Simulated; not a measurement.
# C across functionals

```
C
1.0
     0.00000    1.78037    1.78037
     1.78037    0.00000    1.78037
     1.78037    1.78037    0.00000
C
2
Direct
  0.00000 0.00000 0.00000
  0.25000 0.25000 0.25000
```

Atom numbers follow the list: C1, C2.

The conventional cell has a = 3.561 Å, b = 3.561 Å, c = 3.561 Å, α = 90.00°, β = 90.00°, γ = 90.00°. C (atom 1) has 4 C at 1.54 Å as nearest neighbours.

Structure from Materials Project entry mp-66 (possibly hypothetical), not relaxed further.

One fixed cell is solved with several functionals by LAPW (all electrons), scalar-relativistically. A positive pressure means that the functional wants a larger cell.

The runs use a Γ-centred 14×14×14 k mesh, Fermi–Dirac smearing of 0.03 eV, basis error target 0.5 meV/atom, no spin polarisation.

```csv
setting,P (GPa),gap over the k mesh and a high-symmetry path (eV),"lowest level at Γ above −25 eV, from the valence-band top or, without a gap, the Fermi level (eV)"
r²SCAN,-0.37,?,-22.74
LDA,-10.85,4.12,-21.38
PBEsol,-2.57,?,-21.58
PBE,4.00,4.15,-21.54
```

Question: Fill in "gap over the k mesh and a high-symmetry path (eV)" for the row "PBEsol".

Answer: 4.02.

Question: Fill in "gap over the k mesh and a high-symmetry path (eV)" for the row "r²SCAN".

Answer: 4.36.

Timing: 4 timed runs behind this (inputs of 2 atoms) needed 5.1 to 8.7 s of wall time each, on one thread (processor not recorded). Launch command of the longest: `dft run input.yaml --threads 1 --pin off --max-ram 2048MiB --backend cpu --events-out ev --progress --plain --runs-dir out`. The program was a development build.
